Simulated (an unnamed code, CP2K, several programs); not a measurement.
Energy against volume for a 12-atom cell of AgAuTe₄ started from a crystallographic database, at fixed shape and fractional coordinates, computed by several methods (PBE and r2SCAN, where shown, with plane waves in the unnamed code); the cell shown is that of r2SCAN. With free coordinates or axes held, a curve is too stiff, and on another method's shape its minimum isn't the method's own volume. The symmetry is P2/c (No. 13, monoclinic); a = 9.002 Å, b = 4.618 Å, c = 10.250 Å, β = 123.9° in the conventional setting, 29.47 Å³ an atom. Around Ag lie 4 Te at 2.78–2.94 Å; around Te lie 1 Au at 2.68 Å and 1 Te at 2.81 Å and 1 Ag at 2.94 Å; around Te lie 1 Au at 2.71 Å and 1 Ag at 2.78 Å and 1 Te at 2.81 Å; around Au lie 4 Te at 2.68–2.71 Å. (Simulation; spin polarisation is off.) Energies count from each curve's lowest point; fits are third-order Birch-Murnaghan.

```yaml
crystal:
  lattice:
    - [9.00148, 0.00000, 0.06843]
    - [0.00000, 4.61800, 0.00000]
    - [-5.78168, 0.00000, 8.46378]
  atoms:
    - { symbol: Ag, position: [0.50000, 0.52478, 0.25000] }
    - { symbol: Ag, position: [0.50000, 0.47522, 0.75000] }
    - { symbol: Te, position: [0.70629, 0.03819, 0.70618] }
    - { symbol: Te, position: [0.29371, 0.03819, 0.79382] }
    - { symbol: Te, position: [0.29371, 0.96181, 0.29382] }
    - { symbol: Te, position: [0.70629, 0.96181, 0.20618] }
    - { symbol: Te, position: [0.19473, 0.38940, 0.95713] }
    - { symbol: Te, position: [0.80527, 0.38940, 0.54287] }
    - { symbol: Te, position: [0.80527, 0.61060, 0.04287] }
    - { symbol: Te, position: [0.19473, 0.61060, 0.45713] }
    - { symbol: Au, position: [0.00000, 0.00000, 0.00000] }
    - { symbol: Au, position: [0.00000, 0.00000, 0.50000] }
```

Question: PBE/DZVP (CP2K), on the shape of the cell shown, gives
```tsv
V (Å³/atom)	E (meV/atom)
25.935	185.24
27.703	67.31
29.471	11.66
31.240	0.00
33.008	19.38
```
What equilibrium volume and bulk modulus follow?

Answer: V₀ = 30.93 Å³ an atom and B₀ = 52 GPa.

Question: PBE, on the shape of its own relaxed cell, gives
```tsv
V (Å³/atom)	E (meV/atom)
27.744	20.79
28.630	4.84
29.515	0.00
30.400	4.41
31.286	16.52
```
What equilibrium volume and bulk modulus follow?

Answer: V₀ = 29.51 Å³ an atom and B₀ = 56 GPa.

PBE/SZV (CP2K), on the shape of the cell shown:
```csv
V (Å³/atom),E (meV/atom)
25.935,423.33
27.703,222.38
29.471,97.72
31.240,28.59
33.008,0.00
```
The lowest point is an end point, so the minimum isn't bracketed.

light PBE (260 eV, its own mesh), on the shape of the cell shown:
```
V (Å³/atom)  E (meV/atom)
     27.114         66.27
     28.293         22.75
     29.471          0.00
     30.650          2.76
     31.829          3.02
     33.008         23.21
```
The points scatter about a smooth fit, as a low cutoff and a light mesh can make them, so no fit is quoted.

r2SCAN, on the shape of its own relaxed cell:
```tsv
V (Å³/atom)	E (meV/atom)
27.703	22.09
28.587	5.13
29.471	0.00
30.356	4.74
31.240	17.72
```
V₀ = 29.46 Å³ an atom and B₀ = 60 GPa.

Wall times with 12 atoms in the input, where recorded: PBE single point in the unnamed code (11 runs), 4.2 to 43 s each; r2SCAN single point in the unnamed code (5 runs), 66 to 71 s each. They ran on 2 threads of Arm Neoverse V2. Each time covers all that its run computed. The hosts were shared, so the times are rough. The unnamed code was a development build.
